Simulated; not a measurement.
**LiPb: a sweep of LAPW's basis error target**

Aim: hold LiPb and all else fixed and vary LAPW's basis error target, to see how far energy and properties move.

Method: DFT, PBE, all-electron LAPW, scalar-relativistic.

1 further run of the same task is left out (set aside as unsound or not needed). Runs told in other sessions of the task aren't counted.

### Step 1. The structure to begin with

Symmetry: Pm-3m, No. 221, cubic system. The conventional cell has a = 3.522 Å, b = 3.522 Å, c = 3.522 Å, α = 90.00°, β = 90.00°, γ = 90.00°. Li (site symmetry m-3m) has 8 Pb at 3.05 Å in its first shell of neighbours. Pb (site symmetry m-3m) is surrounded by 8 Li at 3.05 Å.

As a file:

```cif
data_structure
_symmetry_space_group_name_H-M 'Pm-3m'
_symmetry_Int_Tables_number 221
_cell_length_a 3.5220
_cell_length_b 3.5220
_cell_length_c 3.5220
_cell_angle_alpha 90.000
_cell_angle_beta 90.000
_cell_angle_gamma 90.000
_cell_volume 43.69
loop_
_atom_site_label
_atom_site_type_symbol
_atom_site_symmetry_multiplicity
_atom_site_Wyckoff_symbol
_atom_site_fract_x
_atom_site_fract_y
_atom_site_fract_z
_atom_site_occupancy
Li1 Li 1 b 0.50000 0.50000 0.50000 1
Pb1 Pb 1 a 0.00000 0.00000 0.00000 1
```

The file gives the conventional cell by its symmetry; the runs use the cell typed in the input.

The geometry is a database entry used as it stands. It may stem from high pressure or temperature, or be incomplete, so it serves as a test cell.

Atoms are numbered in the order of the input: Li1, Pb2.

### Step 2. With basis error target 0.03 eV/atom

input.yaml

```yaml
crystal:
  lattice:
    - [3.522, 0.0, 0.0]
    - [0.0, 3.522, 0.0]
    - [0.0, 0.0, 3.522]
  atoms:
    - { symbol: Li, position: [0.5, 0.5, 0.5] }
    - { symbol: Pb, position: [0.0, 0.0, 0.0] }
kpoints:
  mp_grid: { grid: [10, 10, 10] }
scf:
  occupations: { method: fermi_dirac, width: 0.03 }
hamiltonian:
  xc: pbe
  pseudopotentials: { kind: all_electron, lapw: { basis_error: 0.03 } }
output:
  forces: true
  stress: true
  eigenvalues: true
```

The run is started by

```console
> dft run input.yaml --threads 1 --pin off --max-ram 2048MiB --backend cpu --events-out ev --progress --plain --runs-dir out
```

What it wrote, shortened:

```text
LAPW: plane waves up to 4.986 Å⁻¹, error target 3.0e-2 eV per atom; small_component_spin mean_spin; Li in spheres of 1.289 Å, 3 of its electrons in bands, Dirac shells []; Pb in spheres of 1.761 Å, 36 of its electrons in bands, Dirac shells []
[...]
Pseudopotentials: kind: all_electron
Pseudopotential: Li, LAPW, valence charge 3, Koelling and Harmon's equation, gaussian nucleus
Pseudopotential: Pb, LAPW, valence charge 36, Koelling and Harmon's equation, gaussian nucleus
Functional definition: PBE
[...]
Crystal: 2 atoms, lattice volume = 43.689 Å³
Basis set: ecut = 94.69829813495647 eV, 81 PW (Γ), exchange–correlation at level 2
Bands: 24, of which v1, the nominal top of the filled ones, is band 20 counted from 1 (19 counted from 0)
Symmetry: 48 space group operations
Space group: Pm-3m (ITA 221), of the structure as read, at distance tolerance 3.5e-5 Å
k-points: 56 of 1000
[...]
SCF iter   1: F=—  HF=-568271.880048 eV  |F-HF|=—  |Δ(HF+E_count)|=         —  Δρ=3.20e-3  dr2=3.44e-3  ethr=8.86e-6  ⟨swp⟩=3.7  Hψ=9116  notcnv=0
[...]
SCF iter   8: F=-568271.830509 eV  HF=-568271.830509 eV  |F-HF|=8.50e-9  |Δ(HF+E_count)|=   1.14e-7  Δρ=7.71e-6  dr2=4.15e-8  ethr=2.48e-9  ⟨swp⟩=2.0  Hψ=3897  notcnv=0
[...]
SCF converged after 8 iterations
Free energy (F): -568271.830509 eV
[...]
E sigma→0 (E₀):  -568271.829624 eV
Entropy (-TS):   -0.001772 eV (-0.886 meV/atom)
Fermi energy:    11.584984 eV
[...]
--- Forces (eV/Å), atoms counted from 1 ---
  atom   1  Li     0.00000000    -0.00000000     0.00000000
  atom   2  Pb    -0.00000000    -0.00000000     0.00000000
[...]
--- Stress (GPa, compression-positive) ---
        1.398745       0.000000       0.000000
        0.000000       1.398745       0.000000
        0.000000       0.000000       1.398745
  P = ⅓ Tr σ = 1.3987 GPa (13.987 kbar)
--- Band table (eV; the first three rows and the last of 56) ---
  k-point 0: bands = ["-127.7889", "-116.8243", "-116.8226", "-116.8226", "-116.8226", "-116.8212", "-116.8212", "-116.8212", "-69.6179", "-69.6179", "-69.6179", "-35.0704", "-5.2879", "-5.2879", "-5.0327", "-5.0327", "-5.0327", "1.0622", "13.9119", "13.9119", "13.9119", "17.1685", [...]
[...]
```

It took 3.3 s on 1 thread of Arm Neoverse V2, shared host; peak memory 0.22 GiB.

In short: pressure 1.40 GPa; no gap.

### Step 3. With basis error target 0.01 eV/atom

input.yaml: that of step 2 with these lines changed.

```diff
@@ -14,3 +14,3 @@
   xc: pbe
-  pseudopotentials: { kind: all_electron, lapw: { basis_error: 0.03 } }
+  pseudopotentials: { kind: all_electron, lapw: { basis_error: 0.01 } }
 output:
```

The run is started by

```console
> dft run input.yaml --threads 1 --pin off --max-ram 2048MiB --backend cpu --events-out ev --progress --plain --runs-dir out
```

What it wrote, shortened:

```text
LAPW: plane waves up to 5.429 Å⁻¹, error target 1.0e-2 eV per atom; small_component_spin mean_spin; Li in spheres of 1.289 Å, 3 of its electrons in bands, Dirac shells []; Pb in spheres of 1.761 Å, 36 of its electrons in bands, Dirac shells []
[...]
[... 4 set-up lines as earlier in the session ...]
[...]
Crystal: 2 atoms, lattice volume = 43.689 Å³
Basis set: ecut = 112.30875497612668 eV, 123 PW (Γ), exchange–correlation at level 2
Bands: 24, of which v1, the nominal top of the filled ones, is band 20 counted from 1 (19 counted from 0)
[... 2 set-up lines as earlier in the session ...]
k-points: 56 of 1000
[...]
SCF iter   1: F=—  HF=-568271.883625 eV  |F-HF|=—  |Δ(HF+E_count)|=         —  Δρ=3.24e-3  dr2=3.42e-3  ethr=8.79e-6  ⟨swp⟩=3.7  Hψ=9173  notcnv=0
[...]
SCF iter   8: F=-568271.834026 eV  HF=-568271.834026 eV  |F-HF|=7.68e-9  |Δ(HF+E_count)|=   9.80e-8  Δρ=7.70e-6  dr2=4.13e-8  ethr=2.50e-9  ⟨swp⟩=2.0  Hψ=3897  notcnv=0
[...]
SCF converged after 8 iterations
Free energy (F): -568271.834026 eV
[...]
E sigma→0 (E₀):  -568271.833140 eV
Entropy (-TS):   -0.001772 eV (-0.886 meV/atom)
Fermi energy:    11.584990 eV
[...]
--- Forces (eV/Å), atoms counted from 1 ---
  atom   1  Li     0.00000000    -0.00000000     0.00000000
  atom   2  Pb     0.00000000    -0.00000000     0.00000000
[...]
--- Stress (GPa, compression-positive) ---
        1.373726       0.000000       0.000000
        0.000000       1.373726       0.000000
        0.000000       0.000000       1.373726
  P = ⅓ Tr σ = 1.3737 GPa (13.737 kbar)
--- Band table (eV; the first three rows and the last of 56) ---
[... band rows left out ...]
[...]
```

It took 4.5 s on 1 thread of Arm Neoverse V2, shared host; peak memory 0.24 GiB.

This run gives: pressure 1.37 GPa; no gap.

### Step 4. With basis error target 0.003 eV/atom

input.yaml: that of step 3 with these lines changed.

```diff
@@ -14,3 +14,3 @@
   xc: pbe
-  pseudopotentials: { kind: all_electron, lapw: { basis_error: 0.01 } }
+  pseudopotentials: { kind: all_electron, lapw: { basis_error: 0.003 } }
 output:
```

The run is started by

```console
> dft run input.yaml --threads 1 --pin off --max-ram 2048MiB --backend cpu --events-out ev --progress --plain --runs-dir out
```

What it wrote, shortened:

```text
LAPW: plane waves up to 5.897 Å⁻¹, error target 3.0e-3 eV per atom; small_component_spin mean_spin; Li in spheres of 1.289 Å, 3 of its electrons in bands, Dirac shells []; Pb in spheres of 1.761 Å, 36 of its electrons in bands, Dirac shells []
[...]
[... 4 set-up lines as earlier in the session ...]
[...]
Crystal: 2 atoms, lattice volume = 43.689 Å³
Basis set: ecut = 132.49929891366793 eV, 147 PW (Γ), exchange–correlation at level 2
Bands: 24, of which v1, the nominal top of the filled ones, is band 20 counted from 1 (19 counted from 0)
[... 2 set-up lines as earlier in the session ...]
k-points: 56 of 1000
[...]
SCF iter   1: F=—  HF=-568271.884624 eV  |F-HF|=—  |Δ(HF+E_count)|=         —  Δρ=3.26e-3  dr2=3.42e-3  ethr=8.77e-6  ⟨swp⟩=3.8  Hψ=9207  notcnv=0
[...]
SCF iter   8: F=-568271.835009 eV  HF=-568271.835009 eV  |F-HF|=7.80e-9  |Δ(HF+E_count)|=   1.07e-7  Δρ=7.69e-6  dr2=4.13e-8  ethr=2.50e-9  ⟨swp⟩=2.0  Hψ=3897  notcnv=0
[...]
SCF converged after 8 iterations
Free energy (F): -568271.835009 eV
[...]
E sigma→0 (E₀):  -568271.834123 eV
Entropy (-TS):   -0.001772 eV (-0.886 meV/atom)
Fermi energy:    11.585027 eV
[...]
--- Forces (eV/Å), atoms counted from 1 ---
  atom   1  Li     0.00000000     0.00000000     0.00000000
  atom   2  Pb     0.00000000    -0.00000000    -0.00000000
[...]
--- Stress (GPa, compression-positive) ---
        1.367901       0.000000       0.000000
        0.000000       1.367901       0.000000
        0.000000       0.000000       1.367901
  P = ⅓ Tr σ = 1.3679 GPa (13.679 kbar)
--- Band table (eV; the first three rows and the last of 56) ---
[... band rows left out ...]
[...]
```

Wall time 5.8 s (1 thread of Arm Neoverse V2, shared host); peak memory 0.27 GiB.

Result: pressure 1.37 GPa; no gap.

### Step 5. With basis error target 0.0001 eV/atom

input.yaml: that of step 4 with these lines changed.

```diff
@@ -14,3 +14,3 @@
   xc: pbe
-  pseudopotentials: { kind: all_electron, lapw: { basis_error: 0.003 } }
+  pseudopotentials: { kind: all_electron, lapw: { basis_error: 0.0001 } }
 output:
```

The run is started by

```console
> dft run input.yaml --threads 1 --pin off --max-ram 2048MiB --backend cpu --events-out ev --progress --plain --runs-dir out
```

What it wrote, shortened:

```text
LAPW: plane waves up to 7.145 Å⁻¹, error target 1.0e-4 eV per atom; small_component_spin mean_spin; Li in spheres of 1.289 Å, 3 of its electrons in bands, Dirac shells []; Pb in spheres of 1.761 Å, 36 of its electrons in bands, Dirac shells []
[...]
[... 4 set-up lines as earlier in the session ...]
[...]
Crystal: 2 atoms, lattice volume = 43.689 Å³
Basis set: ecut = 194.53048972694643 eV, 257 PW (Γ), exchange–correlation at level 2
Bands: 24, of which v1, the nominal top of the filled ones, is band 20 counted from 1 (19 counted from 0)
[... 2 set-up lines as earlier in the session ...]
k-points: 56 of 1000
[...]
the basis was enlarged: its passes take 78.2 KiB over the memory plan, 1 of 1 planned eigensolver slots
[...]
SCF iter   8: F=-568271.835598 eV  HF=-568271.835598 eV  |F-HF|=7.92e-9  |Δ(HF+E_count)|=   1.11e-7  Δρ=7.69e-6  dr2=4.12e-8  ethr=2.51e-9  ⟨swp⟩=2.0  Hψ=3897  notcnv=0
[...]
SCF converged after 8 iterations
Free energy (F): -568271.835598 eV
[...]
E sigma→0 (E₀):  -568271.834713 eV
Entropy (-TS):   -0.001772 eV (-0.886 meV/atom)
Fermi energy:    11.585019 eV
[...]
--- Forces (eV/Å), atoms counted from 1 ---
  atom   1  Li     0.00000000     0.00000000    -0.00000000
  atom   2  Pb     0.00000000     0.00000000     0.00000000
[...]
--- Stress (GPa, compression-positive) ---
        1.364344       0.000000       0.000000
        0.000000       1.364344       0.000000
        0.000000       0.000000       1.364344
  P = ⅓ Tr σ = 1.3643 GPa (13.643 kbar)
--- Band table (eV; the first three rows and the last of 56) ---
[... band rows left out ...]
[...]
```

It took 12 s on 1 thread of Arm Neoverse V2, shared host; peak memory 0.37 GiB.

Read from it: pressure 1.36 GPa; no gap.

### Step 6. All runs together

| basis error target (eV/atom) | energy from the last row (meV/atom) | pressure (GPa) | SCF cycles, by the record's count | time |
| --- | --- | --- | --- | --- |
| 0.03 | 2.54 | 1.40 | 8 | 3.3 s |
| 0.01 | 0.79 | 1.37 | 8 | 4.5 s |
| 0.003 | 0.29 | 1.37 | 8 | 5.8 s |
| 0.0001 | 0.00 | 1.36 | 8 | 12 s |

Energies are those extrapolated to zero smearing.

### Step 7. Summary of results

```
                              quantity                    value
energy error of the loosest run (LAPW)             2.5 meV/atom
                within 1 meV/atom from  basis error target 0.01
    pressure, lowest to highest (LAPW)         1.36 to 1.40 GPa
```

In words: The loosest usable run is off by 2.5 meV/atom from the tightest; from basis error target 0.01 on, all lie within 1 meV/atom of it. The energy falls at every step, as a growing basis should make it. The pressure spans 0.03 GPa (LAPW). The tightest run took 12 s against 3.3 s for the loosest. Spin-orbit coupling is left out, though the cell holds Pb; in elements this heavy it can shift bands and gaps by tenths of an eV.
